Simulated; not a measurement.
# HfIr₃ (Pm-3m) under several functionals

Plane-wave DFT with scalar-relativistic PAW potentials. The same structure was relaxed (cell and atoms, symmetry kept) in separate runs at each level. No spin polarisation.

```csv
level,cutoff (eV),k mesh,V (Å³/atom),a (Å),B0 (GPa)
LDA,420,12×12×12,14.822,3.899,–
PBEsol,420,12×12×12,15.101,3.924,306
PBE+D3(BJ),420,10×10×10,15.229,3.935,–
PBE,420,10×10×10,15.616,3.968,277
```

Task: Where does r2SCAN (500 eV, k mesh 12×12×12) fall?

Result: V (Å³/atom) 15.316, a (Å) 3.942, B0 (GPa) 300. Its volume is between those of PBE+D3(BJ) and PBE. The usual order of volumes, LDA < PBEsol < PBE, holds here (14.822, 15.101, 15.616 Å³/atom). As a rule LDA overbinds; PBEsol, built on the gradient expansion of slowly varying densities, lies between LDA and PBE; PBE's stronger gradient term for exchange weakens bonds. Adding D3 to PBE changes the volume by -2.5 %; the term is attractive, so it pulls cells in. In metals the pairwise form ignores screening by the conduction electrons, so it can pull in too far. r2SCAN lies 1.9 % under PBE in volume. B0 goes from 306.0 to 277.3 GPa as the volume grows by 3.4 %; on one curve with B' = 4.7 the volume alone, B ∝ V^(−B'), would give 261.2 GPa, and the rest of the difference is the functional's own stiffness.

Spin–orbit coupling is left out, which can shift energies with elements as heavy as these.

Timing: 23 of the runs behind this (inputs of 4 atoms) needed 5.2 s to 2.6 min of wall time each (median 18 s), on one thread of various Arm Neoverse and Intel Xeon processors (where recorded). Of these: PBE single point (7 runs), 5.2 to 7.2 s each; r2SCAN cell relaxation, 2.6 min. This isn't a like-for-like benchmark. Some hosts were shared, so the times are rough. The program was a development build.
